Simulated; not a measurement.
## CaCd2As2: what symmetry allows forces and stress to be

```xyz
5
Lattice="4.3910 0.0000 0.0000 -2.1955 3.8027 0.0000 0.0000 0.0000 7.1840" Properties=species:S:1:pos:R:3 pbc="T T T"
Ca    0.0000    0.0000    0.0000
Cd    0.0000    2.5351    4.5482
Cd    2.1955    1.2676    2.6358
As    0.0000    2.5351    1.7112
As    2.1955    1.2676    5.6228
```

These are results of DFT PBE, scalar-relativistic, plane waves, PAW, not measurements.

Settings: cutoff 420 eV, Γ-centred mesh 9×9×6 on the computed 5-atom cell, Gaussian smearing of 0.05 eV; no spin polarisation.

This distorted cell has space group P3m1, with 6 operations.

**Question.** Without a calculation: in which directions can each atom feel a force?

**Answer.** A force must be left unchanged by every operation that keeps its atom in place, so it lies in the space that those operations leave fixed. Atoms that the group maps onto each other feel forces of one size.
```csv
atom,site symmetry,operations at the site,equivalent to atom,allowed force (Cartesian)
Ca1,3m.,6,1,"along (0.00, 0.00, 1.00)"
Cd2,3m.,6,2,"along (0.00, 0.00, 1.00)"
Cd3,3m.,6,3,"along (0.00, 0.00, 1.00)"
As4,3m.,6,4,"along (0.00, 0.00, 1.00)"
As5,3m.,6,5,"along (0.00, 0.00, 1.00)"
```

That leaves 5 independent force components of 15, tied by 1 condition that the forces sum to zero, so 4 remain. A relaxation in this cell that keeps the symmetry moves the atoms in these directions alone.

**Question.** And the stress tensor?

**Answer.** It must be invariant under the point group, which leaves 2 independent components: yz, xz, xy vanish; xx = yy.

**Question.** Do the computed values obey this?

**Answer.** Yes. Forces (eV/Å):
```
Ca1  0.000  0.000  0.085
Cd2  0.000  0.000  0.176
Cd3  0.000  0.000  0.152
As4  0.000  0.000  0.063
As5  0.000  0.000 -0.476
```

Stress (GPa, compression positive, xx yy zz yz xz xy): 1.83 1.83 0.75 0.00 0.00 0.00. The program imposes the same operations on density, forces and stress, so this confirms the analysis and is no independent test of the calculation.

Timing: the PBE single point behind this (5 atoms in its input) took 75 s of wall time on one thread (processor not recorded). The program was a development build.
